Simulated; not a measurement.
# LiTaO3 (lithium tantalum trioxide): field gradients as cell or settings change

More tests of how the quadrupolar parameters of LiTaO3 (lithium tantalum trioxide) respond to changes of cell, atoms or settings. The cell is a COD entry. Planned: ions relaxed at fixed cell; functional r2SCAN at the relaxed positions; a check of hubbard with method with width; z stretched by -3 %, ions relaxed.

Method: DFT, PBE, plane-wave PAW, default files, scalar-relativistic, frozen cores, as far as a step names no other.

**1. The system as given**

It takes space group R3c (No. 161, trigonal). Conventional cell: a = 5.153 Å, b = 5.153 Å, c = 13.781 Å, α = 90.00°, β = 90.00°, γ = 120.00°. Li (site symmetry 3) is surrounded by 6 O at 2.06 to 2.26 Å. Ta (site symmetry 3) is surrounded by 6 O at 1.95 to 2.02 Å. O (site symmetry 1) has 2 Ta at 1.95 to 2.02 Å and 2 Li at 2.06 to 2.26 Å as nearest neighbours.

Structure file:

```
CELL_PARAMETERS angstrom
2.57665 1.48763 4.59353
-2.57665 1.48763 4.59353
0.00000 -2.97525 4.59353
ATOMIC_POSITIONS crystal
Li 0.29090 0.29090 0.29090
Li 0.79090 0.79090 0.79090
Ta 0.00000 0.00000 0.00000
Ta 0.50000 0.50000 0.50000
O 0.12440 0.36790 0.73240
O 0.73240 0.12440 0.36790
O 0.36790 0.73240 0.12440
O 0.23240 0.86790 0.62440
O 0.86790 0.62440 0.23240
O 0.62440 0.23240 0.86790
```

The earlier run gave: gap on the mesh 3.57 eV, largest force 0.560 eV/Å, pressure 4.9 GPa.

Like atoms gathered into sites:

```tsv
site	atoms	first shell	V_zz (10²¹ V/m²)	η	C_Q (MHz)
Li	1, 2	6 O at 2.06–2.26 Å	0.081	0.00	-0.078 (⁷Li)
Ta	3, 4	6 O at 1.95–2.02 Å	-0.50	0.00	-38.2 (¹⁸¹Ta)
O	5, 6, 7, 8, …	2 Ta at 1.95–2.02 Å, 2 Li at 2.06–2.26 Å; also 1 Li at 3.28 Å	1.73	0.88	-1.07 (¹⁷O)
```

V_zz is the principal component of the electric field gradient with the largest magnitude, η = (V_xx − V_yy)/V_zz and C_Q = eQV_zz/h. Nuclear quadrupole moments: year-2017 set (Pyykkö).

**2. Ions relaxed at fixed cell**

Input file input.yaml:

```yaml
crystal:
  lattice:
    - [2.576645, 1.4876266844, 4.5935333333]
    - [-2.576645, 1.4876266844, 4.5935333333]
    - [0.0, -2.9752533687, 4.5935333333]
  atoms:
    - { symbol: Li, position: [0.2909, 0.2909, 0.2909] }
    - { symbol: Li, position: [0.7909, 0.7909, 0.7909] }
    - { symbol: Ta, position: [0.0, 0.0, 0.0] }
    - { symbol: Ta, position: [0.5, 0.5, 0.5] }
    - { symbol: O, position: [0.1244, 0.3679, 0.7324] }
    - { symbol: O, position: [0.7324, 0.1244, 0.3679] }
    - { symbol: O, position: [0.3679, 0.7324, 0.1244] }
    - { symbol: O, position: [0.2324, 0.8679, 0.6244] }
    - { symbol: O, position: [0.8679, 0.6244, 0.2324] }
    - { symbol: O, position: [0.6244, 0.2324, 0.8679] }
kpoints:
  mp_grid: { grid: [7, 7, 7] }
scf:
  occupations: { method: fermi_dirac, width: 0.02 }
hamiltonian:
  xc: pbe
  pseudopotentials: { kind: paw, frozen_core: stored }
output:
  forces: true
  stress: true
  populations: true
  efg: { quadrupole_moments_barn: { Li: -0.0401, Ta: 3.17, O: -0.02558 } }
  write_density: true
  write_potential: true
  elf: true
  volumetric_format: npy
relax:
  f_tol: 0.02
  max_steps: 60
```

The run is started by

```console
> dft run input.yaml --threads 4 --pin off --max-ram 8192MiB --backend cpu --events-out ev --progress --plain --runs-dir out
```

Standard output:

```text
Warning: output.stress: scf.convergence.dr2_threshold = 1e-7 eV (the SCF's general default) is looser than the 1e-9 eV advised for a printed stress (1e-10 eV for each atom of the cell: 10). What an SCF threshold leaves in a stress goes as its square root, and in the free energy as the threshold itself, and one threshold admits the most on a small cell: of the crystals measured, under no hybrid functional and no lock of the moments, on runs that ended without the residual-converged pass, on stresses that held no estimate of that error, the worst erred by over 100 MPa in a component at 1e-7 eV an atom and by under 5 at 1e-10. Every solve of this run answers to scf.convergence.dr2_threshold, and the tensor of one is reported: a single SCF on the reported geometry and on this run's grids (its basis.xc_grid and basis.ecutrho_ratio typed), with scf.convergence.dr2_threshold at 1e-9 eV or tighter, prints it and tightens no other solve. Else set scf.convergence.dr2_threshold to 1e-9 eV or tighter. The threshold is an SCF's pass mark: one that does not reach it within its budget of iterations ends unconverged, or closes short of it on a stop that the run arms, and scf.convergence.dr2_threshold's page says what that costs each kind of run
Warning: RAYON_NUM_THREADS=4 ignored (pool sized by the plan → 4); use --threads N
Ta: output.efg is read without spin–orbit coupling, which moves field gradients at and beside such atoms by some per cent and up to a factor of two; PAW files take it under magnetization.noncollinear and magnetization.spin_orbit
Engine: dft, x86_64-unknown-linux-gnu
Pseudopotentials: kind: paw
Pseudopotential: Li, paw, valence charge 3, recommended cutoff 420 eV (normal), Li.paw
Pseudopotential: Ta, paw, valence charge 13, recommended cutoff 420 eV (normal), Ta.paw
Pseudopotential: O, paw, valence charge 6, recommended cutoff 420 eV (normal), O.paw
Functional definition: PBE
  parameter kappa = 0.804
  parameter beta = 0.06672455060314922
  exchange = pbe_x(kappa = kappa, mu = beta*pi^2/3)
  correlation = pbe_c(beta = beta)
Crystal: 10 atoms, lattice volume = 105.644 Å³
Basis set: ecut = 420 eV, 2079 PW (Γ), exchange–correlation on 80×80×80 points (8 copies of the dense FFT grid, shifted against one another)
Bands: 44, of which v1, the nominal top of the filled ones, is band 34 counted from 1 (33 counted from 0)
Symmetry: 6 space group operations
Space group: R3c (ITA 161), of the structure as read, at distance tolerance 4.7e-5 Å
k-points: 44 of 343 (time reversal used)
Non-local potential: Li, projectors of the file, l = 0: 3, l = 1: 2, l = 2: 1
Non-local potential: Ta, projectors of the file, l = 0: 3, l = 1: 2, l = 2: 2, l = 3: 1
Non-local potential: O, projectors of the file, l = 0: 2, l = 1: 2, l = 2: 1
PAW form: soft (Blöchl's): semilocal exchange-correlation on the pseudo side does not see the compensation charge
PAW one-centre angular grid: Li, 110 points (default); XC on 64 Gauss nodes
PAW one-centre angular grid: Ta, 590 points (default); XC on 64 Gauss nodes
PAW one-centre angular grid: O, 110 points (default); XC on 64 Gauss nodes
Initial density: superposition of atomic densities (neutral atoms: chi_scale 0, normalization atom), corrected by the library's trained network
Initial wavefunctions: pseudopotential atomic-orbital guess
Functional: x = pbe(κ = 0.804, μ = 0.2195149727645171), c = pbe(β = 0.06672455060314922)
SCF iter   1: F=—  HF=-23690.678978 eV  |F-HF|=—  |Δ(HF+E_count)|=         —  Δρ=1.44e-3  dr2=6.10e-4  ethr=1.77e-3  ⟨swp⟩=6.5  Hψ=8192  notcnv=0  defer=2
preconditioner: auto → Resta (q_TF=auto, 2.535 Å⁻¹)  ε∞=5.0  [insulator: Δε(μ)=3.565 eV  Ē_g=12.534 eV  σ=0.020 eV  W_gap=1.00  n_scr=26 (ndim 8)  ℏωp=25.0 eV  f_vac=0.022  D(μ)=0.00/eV (n_scr^D=0)  ε∞_Penn≈5.0]
SCF iter   2: F=—  HF=-23690.679909 eV  |F-HF|=—  |Δ(HF+E_count)|=   9.31e-4  Δρ=7.74e-4  dr2=1.62e-4  ethr=8.97e-7  ⟨swp⟩=2.0  Hψ=3843  notcnv=0  defer=157
SCF iter   3: F=—  HF=-23690.680540 eV  |F-HF|=—  |Δ(HF+E_count)|=   6.31e-4  Δρ=3.08e-4  dr2=6.96e-5  ethr=2.39e-7  ⟨swp⟩=2.0  Hψ=2858  notcnv=0  defer=157
iter 4 did not close the SCF: its close was put off for the readings that it lacked (scf_convergence_deferred on its scf_iter line)
SCF iter   4: F=-23690.680562 eV  HF=-23690.680559 eV  |F-HF|=2.52e-6  |Δ(HF+E_count)|=   1.92e-5  Δρ=6.30e-5  dr2=2.77e-6  ethr=1.02e-7  ⟨swp⟩=2.0  Hψ=2439  notcnv=0  defer=157
iter 5 did not close the SCF: its close was put off for the readings that it lacked (scf_convergence_deferred on its scf_iter line)
SCF iter   5: F=-23690.680563 eV  HF=-23690.680562 eV  |F-HF|=2.57e-7  |Δ(HF+E_count)|=   2.95e-6  Δρ=1.50e-5  dr2=2.36e-7  ethr=4.07e-9  ⟨swp⟩=2.0  Hψ=2823  notcnv=0  defer=157
SCF iter   6: F=-23690.680563 eV  HF=-23690.680563 eV  |F-HF|=3.31e-8  |Δ(HF+E_count)|=   2.71e-7  Δρ=4.63e-6  dr2=1.93e-8  ethr=3.47e-10  ⟨swp⟩=6.2  Hψ=11533  notcnv=0
SCF 1 converged in 6 iterations: F = -23690.680563 eV  dr2 = 1.93e-8
relax step   1: F+E_penalty+E_count = -23690.68056271 eV  Δ(F+E_penalty+E_count) = +0.000e0 eV  max|allowed force component| = 5.600e-1 eV/Å  Δτ_max = 0.0000 Å  (6 SCF iters, dr2 threshold 1.00e-5 eV, accepted)
[... 10 lines left out ...]
relax step   2: F+E_penalty+E_count = -23690.70774915 eV  Δ(F+E_penalty+E_count) = -2.719e-2 eV  max|allowed force component| = 4.753e-1 eV/Å  Δτ_max = 0.0209 Å  (5 SCF iters, dr2 threshold 1.96e-5 eV, accepted)
[... 7 lines left out ...]
relax step   3: F+E_penalty+E_count = -23690.74382152 eV  Δ(F+E_penalty+E_count) = -3.607e-2 eV  max|allowed force component| = 1.011e-1 eV/Å  Δτ_max = 0.0577 Å  (5 SCF iters, dr2 threshold 1.41e-5 eV, accepted)
[... 7 lines left out ...]
relax step   4: F+E_penalty+E_count = -23690.74560663 eV  Δ(F+E_penalty+E_count) = -1.785e-3 eV  max|allowed force component| = 2.148e-2 eV/Å  Δτ_max = 0.0096 Å  (5 SCF iters, dr2 threshold 6.39e-7 eV, accepted)
[... 6 lines left out ...]
relax step   5: F+E_penalty+E_count = -23690.74566289 eV  Δ(F+E_penalty+E_count) = -5.626e-5 eV  max|allowed force component| = 6.656e-3 eV/Å  Δτ_max = 0.0015 Å  (4 SCF iters, accepted)
[... 6 lines left out ...]
relax step   6: F+E_penalty+E_count = -23690.74568337 eV  Δ(F+E_penalty+E_count) = -2.048e-5 eV  max|allowed force component| = 5.114e-3 eV/Å  Δτ_max = 0.0011 Å  (4 SCF iters, accepted)
NSCF: frozen V_eff on 44 k-points
the band table was solved once a step of the walk had ended and its energy, with any forces and stress, was formed, with the checks that follow a solve (9691 applications of the Hamiltonian). They found nothing against the state; the energy, forces and stress were not computed again (output.eigenvalues in the input reference)
SCF converged after 4 iterations
Free energy (F): -23690.745683 eV
Harris-Foulkes:  -23690.745683 eV  (|F-HF|=3.63e-9)
Internal energy: -23690.745683 eV  (E = F + TS)
E sigma→0 (E₀):  -23690.745683 eV
Fermi energy:    9.637932 eV
--- Per-component energies (eV) ---
  E_band       = -589.176426
  E_kinetic    = 1825.368338
  E_local      = -3966.336684  (includes V_loc(G=0)·N_el)
  E_nonlocal   = 250.073007
  E_hartree    = 1384.950414
  E_xc         = -901.721126
  E_vxc        = -1001.291415  (∫ρ·V_xc dr)
  E_paw        = -17784.929193  (= ΣΔE_a)
  E_vpaw       = -466.904379  (= ΣTr[D̂ρ^β])
  E_aug_tail   = 0.015177  (compensation charges beyond the density's cutoff)
  E_ewald      = -4498.165615
  E_smearing   = -0.000000  (= −TS)
  E_closure    = -0.000000  (closes the sum)
  Σ components = -23690.745683   (vs F -23690.745683, Δ=0.00e0)
--- Forces (eV/Å), atoms counted from 1 ---
  atom   1  Li     0.00000000     0.00000000     0.00512332
  atom   2  Li    -0.00000000     0.00000000     0.00512332
  atom   3  Ta    -0.00000000     0.00000000     0.00004282
  atom   4  Ta     0.00000000     0.00000000     0.00004282
  atom   5  O     -0.00015149     0.00159298    -0.00170605
  atom   6  O     -0.00130382    -0.00092768    -0.00170605
  atom   7  O      0.00145531    -0.00066530    -0.00170605
  atom   8  O     -0.00145531    -0.00066530    -0.00170605
  atom   9  O      0.00015149     0.00159298    -0.00170605
  atom  10  O      0.00130382    -0.00092768    -0.00170605
  max |Σ_I F_I| component: 9.60e-5 eV/Å
--- Stress (GPa, compression-positive) ---
        2.976278      -0.000000       0.000000
       -0.000000       2.976278       0.000000
       -0.000000       0.000000       3.926871
  P = ⅓ Tr σ = 3.2931 GPa (32.931 kbar)
--- PAW observables at the nuclei: V_zz in 10²¹ V/m², potentials from the cell's mean, atoms counted from 1 ---
  atom   1  Li V_zz =    +0.095425   η = 0.0000   by run symmetry: allowed   C_q = -0.0925 MHz
            electrostatic potential = -174.072684 V   contact ρ = none
  atom   2  Li V_zz =    +0.095425   η = 0.0000   by run symmetry: allowed   C_q = -0.0925 MHz
            electrostatic potential = -174.072684 V   contact ρ = none
  atom   3  Ta V_zz =    +4.191435   η = 0.0000   by run symmetry: allowed   C_q = +321.2746 MHz
            electrostatic potential = -14486.918529 V   contact ρ = none
  atom   4  Ta V_zz =    +4.191435   η = 0.0000   by run symmetry: allowed   C_q = +321.2746 MHz
            electrostatic potential = -14486.918529 V   contact ρ = none
  atom   5  O  V_zz =    +2.118369   η = 0.7258   by run symmetry: allowed   C_q = -1.3103 MHz
            electrostatic potential = -626.014355 V   contact ρ = none
  atom   6  O  V_zz =    +2.118369   η = 0.7258   by run symmetry: allowed   C_q = -1.3103 MHz
            electrostatic potential = -626.014355 V   contact ρ = none
  atom   7  O  V_zz =    +2.118369   η = 0.7258   by run symmetry: allowed   C_q = -1.3103 MHz
            electrostatic potential = -626.014355 V   contact ρ = none
  atom   8  O  V_zz =    +2.118369   η = 0.7258   by run symmetry: allowed   C_q = -1.3103 MHz
            electrostatic potential = -626.014355 V   contact ρ = none
  atom   9  O  V_zz =    +2.118369   η = 0.7258   by run symmetry: allowed   C_q = -1.3103 MHz
            electrostatic potential = -626.014355 V   contact ρ = none
  atom  10  O  V_zz =    +2.118369   η = 0.7258   by run symmetry: allowed   C_q = -1.3103 MHz
            electrostatic potential = -626.014355 V   contact ρ = none
--- Band table (eV; the first three rows and the last of 44) ---
  k-point 0: bands = ["-59.2450", "-59.2406", "-34.8736", "-34.8708", "-25.9015", "-25.9015", "-25.8746", "-25.7892", "-25.7892", "-25.7431", "-9.6729", "-8.7926", "-8.7926", "-7.8208", "-7.6787", "-7.6787", "3.0050", "3.0728", "3.0728", "3.4377", "3.4377", "3.7468", "5.3835", "5.3835", "5.5864", "6.3535", "6.8941", "7.0745", "7.0745", "7.2166", "7.2166", "7.3857", "7.6723", "7.6723", "11.5661", "11.5661", "11.8669", "13.5134", "13.5134", "14.0979", "14.7307", "16.6026", "16.6026", "18.2039"]
[... 3 lines left out ...]
--- Relaxed structure (6 steps of the walk, 6 accepted, 0 SCFs on fresh bases) ---
  F+E_penalty+E_count = -23690.74568337 eV   max|allowed force component| = 5.114e-3 eV/Å
  atoms:
    - { symbol: Li, position: [0.2871410360865736, 0.2871410360865736, 0.2871410360865736] }
    - { symbol: Li, position: [0.7871410360865737, 0.7871410360865737, 0.7871410360865736] }
    - { symbol: Ta, position: [0.00513665183531061, 0.0051366518353106105, 0.00513665183531061] }
    - { symbol: Ta, position: [0.5051366518353105, 0.5051366518353105, 0.5051366518353105] }
    - { symbol: O, position: [0.11969664200241276, 0.37281324277473565, 0.7308124273009675] }
    - { symbol: O, position: [0.7308124273009673, 0.1196966420024127, 0.37281324277473554] }
    - { symbol: O, position: [0.3728132427747356, 0.7308124273009673, 0.11969664200241259] }
    - { symbol: O, position: [0.23081242730096718, 0.8728132427747355, 0.6196966420024125] }
    - { symbol: O, position: [0.8728132427747355, 0.6196966420024126, 0.23081242730096724] }
    - { symbol: O, position: [0.6196966420024127, 0.2308124273009673, 0.8728132427747355] }
--- Löwdin populations: 10 sites ---
  site symbol       q [e]
     0     Li      2.2759
     1     Li      2.2759
     2     Ta     11.2856
     3     Ta     11.2856
     4      O      6.7549
     5      O      6.7549
     6      O      6.7549
     7      O      6.7549
     8      O      6.7549
     9      O      6.7549
  spilling = 0.005112 (of n_electrons = 68.000000)
```

Wall time 19 s (4 threads of Intel Xeon Platinum 8488C (Sapphire Rapids), shared host); peak memory 0.57 GiB.

Relaxation path:

```
step  energy change (eV)  largest force component (eV/Å)
   1              0.0000                           0.560
   2             -0.0272                           0.475
   3             -0.0633                           0.101
   4             -0.0650                           0.021
   5             -0.0651                           0.007
   6             -0.0651                           0.005
```

Atom 3 and its like (Ta) moved farthest, 0.071 Å; the mean move was 0.040 Å.

State: gap on the mesh 3.87 eV, largest force 0.005 eV/Å, pressure 3.3 GPa.

Beside the values of step 1 (V_zz in 10²¹ V/m²):

```
site       atoms  V_zz, step 1  V_zz, step 2  η, step 1  η, step 2
  Li        1, 2         0.081         0.095       0.00       0.00
  Ta        3, 4         -0.50          4.19       0.00       0.00
   O  5, 6, 7, …          1.73          2.12       0.88       0.73
```

Like atoms gathered into sites:

| site | atoms | first shell | V_zz (10²¹ V/m²) | η | C_Q (MHz) |
| --- | --- | --- | --- | --- | --- |
| Li | 1, 2 | 6 O at 2.03–2.30 Å | 0.095 | 0.00 | -0.093 (⁷Li) |
| Ta | 3, 4 | 6 O at 1.92–2.07 Å | 4.19 | 0.00 | 321 (¹⁸¹Ta) |
| O | 5, 6, 7, 8, … | 2 Ta at 1.92–2.07 Å, 2 Li at 2.03–2.30 Å; also 1 Li at 3.29 Å | 2.12 | 0.73 | -1.31 (¹⁷O) |

Direction of the V_zz axis (Cartesian unit vector):

```
site  atom     x     y     z
  Li     1  0.00  0.00  1.00
  Ta     3  0.00  0.00  1.00
   O     5  0.15  0.74  0.66
```

The sizes of the gradients above 0.15 moved by over a factor of two at Ta (-0.50 to 4.19), with a change of sign at Ta. With rigid cores the core electrons don't respond to the crystal's field.

The maps below are laid out on this run's own conventional cell (a, b, c = 5.153, 5.153, 13.781 Å).

Density in a lattice plane of the grid's cell (edges 5.15 and 13.78 Å, at 0.323 of the third edge), which holds Li and Ta and O.

Values in e/Å³, 12 rows by 6 columns:
```
6.25 0.29 0.08 0.20 0.21 1.36
0.12 0.08 0.28 1.27 3.76 1.07
0.06 0.42 5.53 0.71 0.35 0.17
0.29 0.20 0.11 0.05 0.02 0.06
6.43 1.36 0.07 0.05 0.94 0.28
0.12 0.15 0.28 0.11 0.19 0.06
0.07 0.37 6.40 0.99 0.21 0.19
0.27 0.07 0.13 1.28 3.76 1.08
5.59 0.35 0.06 0.18 0.35 0.85
0.12 0.22 0.27 0.05 0.02 0.05
0.07 1.74 5.81 0.22 0.94 0.05
0.28 0.15 0.12 0.06 0.19 0.13
```
Columns run along the first of these edges and rows up along the second, over one cell in 6 and 12 even steps from the bottom left corner. Atoms in the plane (fractional): Li at (0.67, 0.05), Li at (0.67, 0.55), Ta at (0.67, 0.33), Ta at (0.67, 0.83), O at (0.03, 0.59), O at (0.95, 0.93), O at (0.29, 0.09), O at (0.34, 0.43).

ELF in the same plane.

Ten even steps from ' ' (0.00) to '@' (0.99):
```
##**    ..  --%%
####    ......%%
==..  ..--++##..
  ..##%%::**##  
  --%%****......
    ++##--      
##**..        --
==##--        %%
%%##::    @@++++
..  ::++..      
  ::%%####  ....
  ::%%##**......
..  ::==--++##..
%%**    --****++
**##    ......%%
##--        ..++
  ::##**..      
  ##==##++      
  ==%%%%  @@++  
++....        ==
```
Columns run along the first of these edges and rows up along the second, over one cell in 8 and 20 even steps from the bottom left corner. Atoms in the plane (fractional): Li at (0.67, 0.05), Li at (0.67, 0.55), Ta at (0.67, 0.33), Ta at (0.67, 0.83), O at (0.03, 0.59), O at (0.95, 0.93), O at (0.29, 0.09), O at (0.34, 0.43).

Both are smooth fields of the valence electrons: close to the nuclei they are not physical.

The highest ELF values outside the cores: 0.85 on the O–Li line, 0.6 Å from O; 0.85 in the shell around O, 0.6 Å from O; 0.83 beside O, off the lines to its neighbours, 0.6 Å from O.

(Part 1 of 4 ends here.)
